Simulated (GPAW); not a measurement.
TaN:

```
Ta N
1.0
     0.00000    2.21132    2.21132
     2.21132    0.00000    2.21132
     2.21132    2.21132    0.00000
Ta N
1 1
Direct
  0.50000 0.50000 0.50000
  0.00000 0.00000 0.00000
```

The cell comes from a database or a generator and needn't be the stable form of this composition.

```yaml
Program: GPAW 26.7.0
Task: relaxation of cell and atoms
Functional: PBE
Dispersion: D3(BJ)
Potentials_or_basis: GPAW PAW data sets (gpaw-data 1.2.1)
Cutoff: 800 eV
Basis: pw
k_mesh: 10 × 10 × 10
Occupations: fermi-dirac, width 0.05 eV
Spin: no spin polarisation
```

At the start: pressure -8.7 GPa; volume 10.81 Å³/atom.

**Question.** How do energy, volume and symmetry change on relaxing?

**Answer.** Over 3 steps the energy falls by 6.7 meV/atom and the volume is 10.53 Å³/atom (-2.6 %); space group Fm-3m (No. 225, to 0.05 Å).

Step by step:
| step | energy change (eV) | largest force (eV/Å) | pressure (GPa) | volume (Å³) |
| --- | --- | --- | --- | --- |
| 1 | 0.0000 | 0.0000 | -8.74 | 21.63 |
| 2 | -0.0104 | 0.0000 | -4.68 | 21.35 |
| 3 | -0.0135 | 0.0000 | 0.16 | 21.05 |

Final structure:
```cif
data_structure
_symmetry_space_group_name_H-M 'P 1'
_symmetry_Int_Tables_number 1
_cell_length_a 3.0994
_cell_length_b 3.0994
_cell_length_c 3.0994
_cell_angle_alpha 60.000
_cell_angle_beta 60.000
_cell_angle_gamma 60.000
_cell_volume 21.05
loop_
_atom_site_label
_atom_site_type_symbol
_atom_site_fract_x
_atom_site_fract_y
_atom_site_fract_z
_atom_site_occupancy
Ta1 Ta 0.50000 0.50000 0.50000 1
N1 N 0.00000 0.00000 0.00000 1
```

Caveat: the real-space grid changes only in steps as the cell moves; pairwise dispersion overbinds metals, which lowers pressure and volume.

Cost: the PBE+D3(BJ) cell relaxation behind this (2 atoms in its input) took 64 s of wall time on one thread of Arm Neoverse V1. The host was shared with other jobs.
